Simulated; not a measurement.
# NiS (Millerite) (R3m): band structure with LDA

Aim: the band structure of NiS (Millerite) with LDA.

Everything below comes from runs of the program. Logs are shortened: lines on timing, memory, paths and dates and some standing lists are left out, and cuts for length are marked.

**1. The structure**

The structure is trigonal, space group R3m (No. 160). The conventional cell has a = 9.619 Å, b = 9.619 Å, c = 3.150 Å, α = 90.00°, β = 90.00°, γ = 120.00°. Ni (site symmetry m) is surrounded by 5 S at 2.26 to 2.38 Å and 2 Ni at 2.53 Å. S (site symmetry m) has 5 Ni at 2.26 to 2.38 Å as nearest neighbours.

**2. Band structure, LDA, collinear spin, ferromagnetic start**

Contents of input.yaml:

```yaml
crystal:
  lattice:
    - [4.8095, 2.7767661197, 1.0499666667]
    - [-4.8095, 2.7767661197, 1.0499666667]
    - [0.0, -5.5535322393, 1.0499666667]
  atoms:
    - { symbol: Ni, position: [0.26362, 0.00019, 0.00019], spin: 1.0 }
    - { symbol: Ni, position: [0.00019, 0.00019, 0.26362], spin: 1.0 }
    - { symbol: Ni, position: [0.00019, 0.26362, 0.00019], spin: 1.0 }
    - { symbol: S, position: [0.3916, 0.7288, 0.7288] }
    - { symbol: S, position: [0.7288, 0.7288, 0.3916] }
    - { symbol: S, position: [0.7288, 0.3916, 0.7288] }
hamiltonian:
  xc: lda
  pseudopotentials: { kind: paw }
magnetization:
  spin_polarized: true
kpoints:
  mp_grid: { grid: [9, 9, 9] }
  band_path:
    path:
      - [0.0, 0.0, 0.0]
      - [0.3452482545, -0.6547517455, 0.3452482545]
      - [0.5, -0.5, 0.5]
      - [0.190496509, 0.190496509, 0.190496509]
      - [0.0, 0.0, 0.0]
      - [0.5, -0.5, 0.0]
      - [0.6547517455, -0.3452482545, -0.3452482545]
      - [0.809503491, -0.190496509, -0.190496509]
      - [0.5, 0.0, 0.0]
      - [0.5, -0.5, 0.5]
    npoints: 14
scf:
  occupations: { method: fermi_dirac, width: 0.05 }
  n_extra_bands: 15
output:
  forces: true
  stress: true
  eigenvalues: true
  fatbands: true
```

Potentials or basis: built-in PAW.

Run with:

```sh
dft run input.yaml --threads 2 --pin off --max-ram 5632MiB --backend cpu --events-out ev --progress --plain --runs-dir out
```

Standard output:

```text
Warning: RAYON_NUM_THREADS=2 ignored (pool sized by the plan → 2); use --threads N
scf.n_extra_bands = 15 over 36 filled bands (N_el = 72.0): the run solves 51 bands
Engine: dft, x86_64-unknown-linux-gnu
Pseudopotentials: kind: paw
Pseudopotential: Ni, paw, valence charge 18, recommended cutoff 420 eV (normal), Ni.paw
Pseudopotential: S, paw, valence charge 6, recommended cutoff 420 eV (normal), S.paw
Functional definition: SPW92
  exchange = slater_x
  correlation = pw_c
Crystal: 6 atoms, lattice volume = 84.133 Å³
Basis set: ecut = 420 eV, 1659 PW (Γ)
Bands: 51, of which v1, the nominal top of the filled ones, is band 36 counted from 1 (35 counted from 0)
Symmetry: 6 space group operations
Space group: R3m (ITA 160), of the structure as read, at distance tolerance 4.4e-5 Å
Magnetic group: BNS 160.65 (UNI 1295), of the structure as read, at distance tolerance 4.4e-5 Å
k-points: 85 of 729 (time reversal used)
Non-local potential: Ni, projectors of the file, l = 0: 3, l = 1: 2, l = 2: 3, l = 3: 1
Non-local potential: S, projectors of the file, l = 0: 2, l = 1: 2, l = 2: 2
PAW form: soft (Blöchl's): semilocal exchange-correlation on the pseudo side does not see the compensation charge
PAW frozen core: Ni, regenerated for the run's functional, and the local potential with it (the file was generated under x = pbe(κ = 0.804, μ = 0.2195149727645171), c = pbe(β = 0.06672455060314922))
PAW frozen core: S, regenerated for the run's functional, and the local potential with it (the file was generated under x = pbe(κ = 0.804, μ = 0.2195149727645171), c = pbe(β = 0.06672455060314922))
PAW one-centre angular grid: Ni, 590 points (default); XC on 64 Gauss nodes
PAW one-centre angular grid: S, 110 points (default); XC on 64 Gauss nodes
Initial density: superposition of atomic densities (chi_scale 0.1, normalization cell)
Starting moments: Σ|m| = 3 μB on 3 of 6 sites
Initial wavefunctions: pseudopotential atomic-orbital guess
Functional: x = slater, c = lda
iter 1 solved again at ethr=1.39e-3 eV; its pass at ethr=3.10e-3 eV (dr2=1.00e0 eV) is discarded
SCF iter   1: F=—  HF=-19927.427062 eV  |F-HF|=—  |Δ(HF+E_count)|=         —  Δρ=9.08e-2 (↑9.08e-2 ↓7.24e-2)  dr2=1.02e0  dr2_m=4.65e0  M=0.294 μB ∫|m|=0.379 μB  β_m=0.30  ethr=1.39e-3  ⟨swp⟩=2.2  Hψ=44982  notcnv=0
Mixer restart at iter 1: flushing history
preconditioner: auto → Kerker (q_TF=auto, 2.658 Å⁻¹)  [metal: Δε(μ)=0.005 eV  Ē_g=10.463 eV  σ=0.050 eV  W_gap=0.03  n_scr=30 (ndim 8)  ℏωp=28.0 eV  f_vac=0.000  D(μ)=3.38/eV (n_scr^D=30)]
spin=Collinear: Kerker preconditioning applied to the charge; magnetization (m = ρ↑ − ρ↓) channel mixes plain (no charge-response kernel on spin).
SCF iter   2: F=—  HF=-19928.095013 eV  |F-HF|=—  |Δ(HF+E_count)|=   6.68e-1  Δρ=7.36e-2 (↑4.70e-2 ↓7.36e-2)  dr2=1.31e0  dr2_m=2.57e0  M=0.213 μB ∫|m|=0.274 μB  β_m=0.64  ethr=1.39e-3  ⟨swp⟩=2.4  Hψ=12412  notcnv=0
SCF iter   3: F=—  HF=-19931.225426 eV  |F-HF|=—  |Δ(HF+E_count)|=    3.13e0  Δρ=2.76e-2 (↑2.76e-2 ↓2.18e-2)  dr2=3.88e-1  dr2_m=4.03e-1  M=0.081 μB ∫|m|=0.114 μB  β_m=0.81  ethr=1.39e-3  ⟨swp⟩=3.5  Hψ=18805  notcnv=0  defer=490
SCF iter   4: F=—  HF=-19931.677463 eV  |F-HF|=—  |Δ(HF+E_count)|=   4.52e-1  Δρ=1.91e-2 (↑1.81e-2 ↓1.91e-2)  dr2=1.06e0  dr2_m=2.72e-4  M=0.004 μB ∫|m|=0.011 μB  β_m=0.75  ethr=5.39e-4  ⟨swp⟩=3.2  Hψ=17189  notcnv=0  defer=971
SCF iter   5: F=—  HF=-19931.467822 eV  |F-HF|=—  |Δ(HF+E_count)|=   2.10e-1  Δρ=5.55e-3 (↑5.55e-3 ↓5.14e-3)  dr2=5.83e-2  dr2_m=3.95e-5  M=0.001 μB ∫|m|=0.003 μB  β_m=0.87  ethr=5.39e-4  ⟨swp⟩=2.8  Hψ=13883  notcnv=0  defer=971
SCF iter   6: F=—  HF=-19931.475639 eV  |F-HF|=—  |Δ(HF+E_count)|=   7.82e-3  Δρ=7.44e-4 (↑7.36e-4 ↓7.44e-4)  dr2=3.47e-3  dr2_m=3.82e-5  M=-0.001 μB ∫|m|=0.002 μB  β_m=0.94  ethr=8.10e-5  ⟨swp⟩=2.2  Hψ=13551  notcnv=0  defer=938
SCF iter   7: F=—  HF=-19931.475399 eV  |F-HF|=—  |Δ(HF+E_count)|=   2.40e-4  Δρ=4.33e-4 (↑4.33e-4 ↓3.66e-4)  dr2=6.93e-4  dr2_m=1.15e-6  M=-0.000 μB ∫|m|=0.000 μB  β_m=0.97  ethr=4.82e-6  ⟨swp⟩=2.4  Hψ=12028  notcnv=0  defer=938
SCF iter   8: F=—  HF=-19931.475280 eV  |F-HF|=—  |Δ(HF+E_count)|=   1.19e-4  Δρ=5.35e-5 (↑5.35e-5 ↓5.18e-5)  dr2=1.61e-5  dr2_m=1.28e-8  M=-0.000 μB ∫|m|=0.000 μB  β_m=0.98  ethr=9.62e-7  ⟨swp⟩=1.2  Hψ=9189  notcnv=0  defer=938
SCF iter   9: F=—  HF=-19931.475277 eV  |F-HF|=—  |Δ(HF+E_count)|=   3.17e-6  Δρ=1.73e-5 (↑1.70e-5 ↓1.73e-5)  dr2=1.19e-6  dr2_m=7.12e-10  M=-0.000 μB ∫|m|=0.000 μB  β_m=0.99  ethr=2.24e-8  ⟨swp⟩=2.4  Hψ=13707  notcnv=0  defer=938
SCF iter  10: F=—  HF=-19931.475277 eV  |F-HF|=—  |Δ(HF+E_count)|=   8.40e-8  Δρ=9.10e-6 (↑8.95e-6 ↓9.10e-6)  dr2=2.06e-7  dr2_m=5.28e-11  M=0.000 μB ∫|m|=0.000 μB  β_m=1.00  ethr=1.65e-9  ⟨swp⟩=2.4  Hψ=12941  notcnv=0  defer=938
SCF iter  11: F=-19931.475277 eV  HF=-19931.475277 eV  |F-HF|=3.93e-8  |Δ(HF+E_count)|=   1.69e-8  Δρ=4.29e-6 (↑4.24e-6 ↓4.29e-6)  dr2=4.95e-8  dr2_m=1.20e-12  M=-0.000 μB ∫|m|=0.000 μB  ethr=1.39e-10  ⟨swp⟩=8.6  Hψ=38099  notcnv=0
SCF 1 converged in 11 iterations: F = -19931.475277 eV  dr2 = 4.95e-8
WARN: the starting moments were not kept: the SCF closed with an absolute magnetisation of 1.0e-6 μB, where they sum to 3 μB in size (3 sites). That is at most 0.1 of that sum. Measured as dr2_m measures the in/out step, that magnetisation stands 1.6e-13 eV from none, at or under the dr2_threshold of 1.0e-7 eV: it is no larger than a step whose dr2_m would equal this threshold. The system may hold no moment; this SCF shows only that its start led to no more than that. To try another start: raise the starting moments (crystal.atoms[].spin, magnetization.per_species, magnetization.initial_magnetization, or on a non-collinear deck that types none of these the spinor_matrix: blocks that start its atoms; where the total moment is fixed, keep their sum and leave initial_magnetization as it is; typed ones take the place of any that the run laid by itself, positive ones on a crystal's lanthanoids without a Hubbard term where scf.initial_density.shell_occupations: [] is typed) or, if the notice of its spin-set hold's release reads "site moments contracting" or "site moments show no strong build", lengthen the hold (scf.mixing.spin_hold: { on: { confirm: 4 } }). Each may lead to a state that holds a moment. A second SCF, from the converged charge density, with the starting moments and any scf.initial_density.shell_occupations laid on it anew, would have followed, and was not run: the deck does not ask for one (magnetization.retry_lost_moments is false, the default). To let it run, set magnetization.retry_lost_moments: true and run the deck again, where that key's refused combinations let it; where memory then withholds it, that run's warning says so.
NSCF: frozen V_eff on 127 k-points
SCF converged after 11 iterations
Magnetization: -0.0000 μB (36.0000 up, 36.0000 down)
Absolute magnetization: 0.0000 μB (∫|ρ↑−ρ↓|, with the PAW one-centre terms)
Spin contamination: 0.0000 ħ² per cell (⟨S²⟩ above its minimum at these occupations)
Per-site moments (μB) at R_I (Å): [(-1.197253438500955e-7, 0.9323619080954271), (-1.1972534393023625e-7, 0.932361908095427), (-1.1972534397455963e-7, 0.9323619080954271), (1.3377857543962867e-7, 0.9323619080954271), (1.3377857542927152e-7, 0.932361908095427), (1.3377857537257267e-7, 0.9323619080954271)]
Free energy (F): -19931.475277 eV
Harris-Foulkes:  -19931.475277 eV  (|F-HF|=3.93e-8)
Internal energy: -19931.447787 eV  (E = F + TS)
E sigma→0 (E₀):  -19931.461532 eV
Entropy (-TS):   -0.027490 eV (-4.582 meV/atom)
Fermi energy:    11.950574 eV
--- Per-component energies (eV) ---
  E_band       = -1114.369576
  E_kinetic    = 1172.197031
  E_local      = -14239.324769  (includes V_loc(G=0)·N_el)
  E_nonlocal   = 2012.444191
  E_hartree    = 6068.117406
  E_xc         = -542.212487
  E_vxc        = -591.421880  (∫ρ·V_xc dr)
  E_paw        = -6401.912204  (= ΣΔE_a)
  E_vpaw       = -1604.533181  (= ΣTr[D̂ρ^β])
  E_aug_tail   = 0.001198  (compensation charges beyond the density's cutoff)
  E_ewald      = -8002.520106
  E_core_change = 1.761954  (= ΣΔE_core)
  E_smearing   = -0.027490  (= −TS)
  E_closure    = 0.000000  (closes the sum)
  Σ components = -19931.475277   (vs F -19931.475277, Δ=0.00e0)
--- Forces (eV/Å), atoms counted from 1 ---
  atom   1  Ni    -0.10271392    -0.05930191    -0.07971574
  atom   2  Ni     0.00000000     0.11860382    -0.07971574
  atom   3  Ni     0.10271392    -0.05930191    -0.07971574
  atom   4  S      0.21532575     0.12431838     0.07969787
  atom   5  S     -0.00000000    -0.24863675     0.07969787
  atom   6  S     -0.21532575     0.12431838     0.07969787
  max |Σ_I F_I| component: 5.36e-5 eV/Å
--- Stress (GPa, compression-positive) ---
      -12.026438       0.000000      -0.000000
        0.000000     -12.026438       0.000000
       -0.000000       0.000000     -11.756638
  P = ⅓ Tr σ = -11.9365 GPa (-119.365 kbar)
--- Band table (eV; the first three rows and the last of 170) ---
  k-point 0 ↑: bands = ["-90.7891", "-90.7821", "-90.7821", "-51.7037", "-51.7037", "-51.6777", "-51.6621", "-51.6550", "-51.6550", "-51.5510", "-51.4915", "-51.4915", "-3.5793", "-1.5371", "-1.5371", "5.5404", "5.5404", "5.5661", "6.5629", "7.9295", "7.9295", "8.1459", "8.1459", "8.3913", "8.6341", "9.5106", "9.7576", "9.7876", "9.7876", "10.1945", "10.1945", "10.4361", "10.4361", "11.0559", "11.8071", "12.7120", "12.7120", "12.8503", "12.8503", "15.7104", "18.4597", "18.4597", "19.4214", "20.2044", "20.2044", "20.4675", "21.0284", "21.0284", "21.4407", "22.0143", "22.6335"]
  k-point 1 ↑: bands = ["-90.7891", "-90.7820", "-90.7820", "-51.7037", "-51.7036", "-51.6776", "-51.6630", "-51.6559", "-51.6559", "-51.5509", "-51.4914", "-51.4914", "-3.4292", "-1.4845", "-1.4727", "5.4293", "5.6173", "5.9205", "6.7087", "7.6489", "7.6669", "8.0099", "8.1105", "8.1630", "8.6567", "9.5035", "9.7704", "9.8750", "9.9165", "10.1512", "10.1518", "10.4291", "10.4648", "11.1295", "11.4223", "12.0287", "12.0580", "13.0367", "13.0720", "16.4795", "18.5956", "19.0582", "19.1571", "19.7150", "19.9165", "20.6290", "21.0287", "21.0986", "21.3103", "22.1763", "22.3767"]
  k-point 2 ↑: bands = ["-90.7890", "-90.7819", "-90.7819", "-51.7034", "-51.7034", "-51.6774", "-51.6654", "-51.6581", "-51.6581", "-51.5507", "-51.4913", "-51.4913", "-3.0040", "-1.3459", "-1.2981", "5.4939", "5.8447", "6.3794", "6.9134", "6.9551", "7.0825", "7.1715", "7.9381", "8.1608", "8.7881", "9.5626", "9.8269", "9.9240", "9.9774", "10.1524", "10.2024", "10.4308", "10.5420", "10.9392", "11.2421", "11.4329", "11.4470", "12.9901", "13.1018", "16.9167", "17.7023", "17.7240", "18.5280", "20.2519", "20.7025", "21.0081", "21.1125", "21.7264", "21.9679", "22.1396", "22.2815"]
  k-point 84 ↓: bands = ["-90.7888", "-90.7818", "-90.7818", "-51.7030", "-51.7030", "-51.6767", "-51.6698", "-51.6623", "-51.6623", "-51.5502", "-51.4911", "-51.4911", "-1.4334", "-1.2904", "-1.2447", "4.8003", "5.3232", "5.3625", "6.3359", "6.9504", "7.0617", "7.7606", "7.8294", "7.9850", "9.2479", "9.6048", "9.7092", "9.7371", "10.0832", "10.0845", "10.4432", "10.4980", "10.5082", "10.6175", "11.1758", "11.3076", "12.2440", "12.4209", "13.2786", "15.4688", "16.8171", "16.8908", "18.5507", "18.5508", "19.0280", "19.6371", "19.8751", "20.2230", "21.3655", "22.0798", "22.1968"]
```

It took 62 s on 2 threads of Intel Xeon Platinum 8488C (Sapphire Rapids), shared host; peak memory 0.86 GiB.

What came out:

| Item | Value |
| --- | --- |
| Free energy | -19931.4753 eV |
| Pressure | -11.9 GPa |
| Largest force | 0.261 eV/Å |
| Band gap on the k mesh | none (metal or under the smearing width) |
| Net moment | 0.00 μB per cell |
| Absolute moment | 0.00 μB per cell |

Forces on the atoms (eV/Å):
```
Ni  -0.103 -0.059 -0.080
Ni   0.000  0.119 -0.080
Ni   0.103 -0.059 -0.080
S    0.215  0.124  0.080
S    0.000 -0.249  0.080
S   -0.215  0.124  0.080
```

Levels at the corners of the path, in eV from the Fermi level:
Spin up:
| point | band 32 | band 33 | band 34 | band 35 | band 36 | band 37 | band 38 | band 39 | band 40 | band 41 |
| --- | --- | --- | --- | --- | --- | --- | --- | --- | --- | --- |
| Γ | -1.51 | -1.51 | -0.89 | -0.14 | 0.76 | 0.76 | 0.90 | 0.90 | 3.76 | 6.51 |
| P | -1.57 | -1.57 | -1.00 | -1.00 | 0.48 | 0.48 | 1.14 | 1.14 | 3.88 | 5.10 |
| Z | -1.44 | -1.44 | -1.33 | -0.67 | -0.67 | 0.31 | 0.31 | 1.46 | 3.48 | 4.91 |
| Q | -1.47 | -1.47 | -1.08 | -0.74 | -0.74 | 0.31 | 0.31 | 0.77 | 3.04 | 4.45 |
| Γ | -1.51 | -1.51 | -0.89 | -0.14 | 0.76 | 0.76 | 0.90 | 0.90 | 3.76 | 6.51 |
| F | -1.57 | -1.47 | -1.14 | -0.88 | -0.01 | 0.71 | 1.02 | 1.39 | 4.03 | 5.54 |
| P1 | -1.57 | -1.57 | -1.00 | -1.00 | 0.48 | 0.48 | 1.14 | 1.14 | 3.88 | 5.10 |
| Q1 | -1.47 | -1.47 | -1.08 | -0.74 | -0.74 | 0.31 | 0.31 | 0.77 | 3.04 | 4.45 |
| L | -1.52 | -1.44 | -1.33 | -1.12 | -0.99 | 0.47 | 0.62 | 0.96 | 3.01 | 3.77 |
| Z | -1.44 | -1.44 | -1.33 | -0.67 | -0.67 | 0.31 | 0.31 | 1.46 | 3.48 | 4.91 |
Spin down:
| point | band 32 | band 33 | band 34 | band 35 | band 36 | band 37 | band 38 | band 39 | band 40 | band 41 |
| --- | --- | --- | --- | --- | --- | --- | --- | --- | --- | --- |
| Γ | -1.51 | -1.51 | -0.89 | -0.14 | 0.76 | 0.76 | 0.90 | 0.90 | 3.76 | 6.51 |
| P | -1.57 | -1.57 | -1.00 | -1.00 | 0.48 | 0.48 | 1.14 | 1.14 | 3.88 | 5.10 |
| Z | -1.44 | -1.44 | -1.33 | -0.67 | -0.67 | 0.31 | 0.31 | 1.46 | 3.48 | 4.91 |
| Q | -1.47 | -1.47 | -1.08 | -0.74 | -0.74 | 0.31 | 0.31 | 0.77 | 3.04 | 4.45 |
| Γ | -1.51 | -1.51 | -0.89 | -0.14 | 0.76 | 0.76 | 0.90 | 0.90 | 3.76 | 6.51 |
| F | -1.57 | -1.47 | -1.14 | -0.88 | -0.01 | 0.71 | 1.02 | 1.39 | 4.03 | 5.54 |
| P1 | -1.57 | -1.57 | -1.00 | -1.00 | 0.48 | 0.48 | 1.14 | 1.14 | 3.88 | 5.10 |
| Q1 | -1.47 | -1.47 | -1.08 | -0.74 | -0.74 | 0.31 | 0.31 | 0.77 | 3.04 | 4.45 |
| L | -1.52 | -1.44 | -1.33 | -1.12 | -0.99 | 0.47 | 0.62 | 0.96 | 3.01 | 3.77 |
| Z | -1.44 | -1.44 | -1.33 | -0.67 | -0.67 | 0.31 | 0.31 | 1.46 | 3.48 | 4.91 |

Caveat: the PAW data sets come from PBE, with cores solved anew for the run's functional, which leaves a small shift of forces and pressure; the starting moments weren't kept. With open d or f shells a metallic result of LDA can be an artefact of self-interaction; +U or a hybrid may open a gap.
